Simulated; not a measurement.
# Ac: the effect of strain

Ac:

```
Ac
1.0
     0.00000    2.65550    2.62894
     2.65550    0.00000    2.62894
     2.65550    2.65550    0.00000
Ac
1
Cartesian
  0.0000 0.0000 0.0000
```

This isn't the form of Ac at room conditions, which is fcc.

Alike in all runs:

* Program: an electronic-structure code
* Task: single point
* Functional: PBEsol
* Potentials or basis: built-in PAW earlier set
* Cutoff: 590 eV (not typed: the program's choice for these potentials)
* k mesh: 7 × 7 × 7
* Occupations: fermi-dirac, width 0.05 eV
* Spin: no spin polarisation
* Kind of strain: uniaxial

Task: One run gave: pressure 1.9 GPa. Which strain did it use?
A. 0.04
B. 0.02
C. 0
D. -0.01
E. 0.01

Result: A.

| strain | pressure (GPa) |
| --- | --- |
| -0.01 | 3.7 |
| 0 | 3.3 |
| 0.01 | 2.9 |
| 0.02 | 2.5 |
| 0.04 | 1.9 |

Caveats: the PAW data sets come from PBE, with cores solved anew for the run's functional, which leaves a small shift of forces and pressure.

Runs at the PBE level aren't shown here.

Time and hardware: 5 timed runs behind this (PBEsol single point) took 0.95 to 2 s of wall time each (median 1.6 s), on 2 threads of Arm Neoverse V1. The hosts were shared, and the program was a development build.
